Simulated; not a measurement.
The cell of AlH3 is invented: random cell by space group and Wyckoff sites (Imm2, No. 44). Its size is a rough estimate.

```cif
data_structure
_symmetry_space_group_name_H-M 'Imm2'
_symmetry_Int_Tables_number 44
_cell_length_a 2.8231
_cell_length_b 5.4892
_cell_length_c 5.8703
_cell_angle_alpha 90.000
_cell_angle_beta 90.000
_cell_angle_gamma 90.000
_cell_volume 90.97
loop_
_atom_site_label
_atom_site_type_symbol
_atom_site_symmetry_multiplicity
_atom_site_Wyckoff_symbol
_atom_site_fract_x
_atom_site_fract_y
_atom_site_fract_z
_atom_site_occupancy
Al1 Al 2 a 0.00000 0.00000 0.74359 1
H1 H 2 b 0.50000 0.00000 0.97240 1
H2 H 2 a 0.00000 0.00000 0.50509 1
H3 H 2 b 0.50000 0.00000 0.77432 1
```

Level of theory: DFT PBE, scalar-relativistic, plane waves, PAW. Cutoff 420 eV, Gaussian smearing, Γ-centred meshes. Cell and atoms relax first on a coarse mesh and then on a converged one. In between, the cell is made exact in the group found at 0.06 Å. The steps can't lower the symmetry of their start. No spin polarisation.

A guess keeps its type if space group and coordination stay and the shape of the cell changes little (axis ratios within about 15 %, angles within 6°); the volume may change.

Question: Does it keep its structure type, or change into something else?

Answer: It doesn't keep its type. The symmetry goes from Imm2 (No. 44) to I4mm (No. 107). The volume per atom grows by 10.1 %, from 11.4 to 12.5 Å³. The shortest distance goes from 1.16 Å (H–H) to 1.59 Å (Al–H). Counting neighbours within 15 % of an atom's shortest distance, the start has Al 3, H 1 and the end Al 5, H 1/2. In detail, at the end around Al lie 1 H at 1.59 Å and 4 H at 1.73 Å; H on a site of symmetry 2mm has 2 Al at 1.73 Å; H on a site of symmetry 4mm is surrounded by 1 Al at 1.59 Å.

```yaml
crystal:
  lattice:
    - [-1.62544, 1.62544, 4.73860]
    - [1.62544, -1.62544, 4.73860]
    - [1.62544, 1.62544, -4.73860]
  atoms:
    - { symbol: Al, position: [0.63582, 0.63582, 0.00000] }
    - { symbol: H, position: [0.19680, 0.69680, 0.50000] }
    - { symbol: H, position: [0.46813, 0.46813, 0.00000] }
    - { symbol: H, position: [0.69680, 0.19680, 0.50000] }
```

The last run used a 12×12×12 mesh for its 4-atom cell and Gaussian smearing of 0.02 eV. No dispersion correction is applied, so the spacing and binding between layers, chains or molecules are poorly described. Symmetry constrained the relaxation, so the result can be a saddle point. Another cell of AlH3 relaxed alike, in R-3c (a cell as deposited in COD), lies 106 meV/atom lower, so this cell isn't the stable form at this level.

In counts of neighbours, a slash parts the counts of unlike sites.

Wall time of the runs, where recorded: PBE single point (4 atoms), 1.9 s; PBE cell relaxation (3 runs, 4 to 8 atoms), 11 to 64 s each. They ran on one thread of Arm Neoverse V2. Launch command: `dft run input.yaml --threads 1 --pin off --max-ram 2560MiB --backend cpu --events-out ev --progress --plain --runs-dir out`. This isn't a like-for-like benchmark. The hosts were shared, and the program was a development build.
